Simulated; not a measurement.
Relaxing YTe

The calculation used an electronic-structure code, DFT PBEsol, scalar-relativistic, plane waves, PAW. Settings: 420 eV cutoff, 12×12×12 k-mesh, Gaussian smearing of 0.10 eV, no spin polarisation.

What was changed in YS: S → Te on all its sites, cell and atoms relaxed.

A cell with an odd number of electrons and no spin polarisation is a metal by construction and may be lower with spin.

Command:

```bash
dft run input.yaml --threads 1 --pin off --max-ram 2560MiB --backend cpu --events-out ev --progress --plain --runs-dir out
```

Input:

```yaml
crystal:
  lattice:
    - [0.0, 3.0469908724, 3.0469908724]
    - [3.0469908724, 0.0, 3.0469908724]
    - [3.0469908724, 3.0469908724, 0.0]
  atoms:
    - { symbol: "Y", position: [0.5, 0.5, 0.5] }
    - { symbol: Te, position: [0.0, 0.0, 0.0] }
basis:
  ecutwfc: 420
kpoints:
  mp_grid: { grid: [12, 12, 12] }
hamiltonian:
  xc: pbesol
scf:
  occupations: { method: gaussian, width: 0.1 }
output:
  forces: true
  stress: true
  eigenvalues: true
relax:
  adjacent_minimum: "off"
  f_tol: 0.01
  max_steps: 60
  cell: { stress_tol: 0.1 }
```

F is the free energy. Steps run on the plane waves of an earlier cell, but the last one, and at times one on the way, on a freshly chosen basis, so a repeated geometry can differ a little in energy.

Steps:

| step | F − F(1) (eV) | largest force component (eV/Å) | V (Å³/atom) | P (GPa) |
| --- | --- | --- | --- | --- |
| 1 | 0.0000 | 0.000 | 28.289 | -0.49 |
| 2 | -0.0002 | 0.000 | 27.902 | 0.46 |
| 3 | -0.0007 | 0.000 | 28.088 | -0.01 |
| 4 | -0.0006 | 0.000 | 28.088 | -0.01 |

Relaxed structure:

```
CELL_PARAMETERS angstrom
0.00000 3.03978 3.03978
3.03978 0.00000 3.03978
3.03978 3.03978 0.00000
ATOMIC_POSITIONS crystal
Y 0.50000 0.50000 0.50000
Te 0.00000 0.00000 0.00000
```

It takes space group Fm-3m (No. 225, cubic). The conventional cell has a = 6.080 Å, b = 6.080 Å, c = 6.080 Å, α = 90.00°, β = 90.00°, γ = 90.00°. Y (site symmetry m-3m) has 6 Te at 3.04 Å as nearest neighbours. Around Te (site symmetry m-3m) lie 6 Y at 3.04 Å.

The run converged. The run took 16 s on 1 thread of Arm Neoverse V1, with other jobs on the host, peak memory 0.38 GiB.